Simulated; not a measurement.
# ScCd under pressure: fit and missing row

ScCd, Pm-3m, a = 3.543 Å. The structure is a Materials Project entry; whether it is the stable form wasn't checked. The program: PBE, PAW, 420 eV, Γ-centred 12×12×12 mesh on 2 atoms, Gaussian smearing 0.10 eV; no spin polarisation. Cell and atoms are relaxed at each pressure, and no other structure is tried, so the rows at high pressure may lie past a change of phase.

```tsv
V (Å³/atom)	P (GPa)
13.769	90.00
15.687	50.06
17.739	25.00
19.465	12.01
21.086	4.00
21.914	1.00
22.236	-0.01
?	-1.00
```

Problem. Take V0 = 22.236 Å³/atom, count pressures from its P0 = -0.01 GPa, fit the third-order Birch–Murnaghan form to the other rows, and predict the missing volume.

Solution. With the Eulerian strain f = ½[(V0/V)^(2/3) − 1] and y = (P − P0)/[3f(1 + 2f)^(5/2)], the form is the line y = B0 + 1.5 B0 (B0′ − 4) f. Rows (f, y): 0.18824, 71.7; 0.13093, 71.3; 0.08128, 70.4; 0.04639, 69.2; 0.01802, 67.9; 0.00489, 67.2. Means f = 0.07829, y = 69.617; Σ(Δf)² = 0.02491, ΣΔfΔy = 0.6142; the slope is their ratio. y = 67.69 + 24.66 f GPa, so B0 = 67.7 GPa and B0′ = 4 + 2 × (24.66)/(3 × 67.69) = 4.24. P = -1.00 GPa is met at f = -0.00501 (y = 67.57), so V = V0 (1 + 2f)^(−3/2) = 22.574 Å³/atom. The run gave 22.578 Å³/atom, so the fit is 0.004 Å³/atom too low, within the rms miss on the fitted rows (0.018 Å³/atom).

The mesh isn't the same in all rows (12×12×12, 14×14×14).

Run times: 8 of the runs behind this (inputs of 2 atoms) took 3.8 to 50 s of wall time each (median 23 s), on 1 to 4 threads of AMD EPYC 7R43 (Zen 3), where recorded. Among them: PBE cell relaxation, 3.8 s on 4 threads. Launch command of the longest: `dft run input.yaml --threads 1 --pin off --max-ram 1331MiB --backend cpu --events-out ev --progress --plain --runs-dir out`. Some hosts were shared, and the program was a development build.
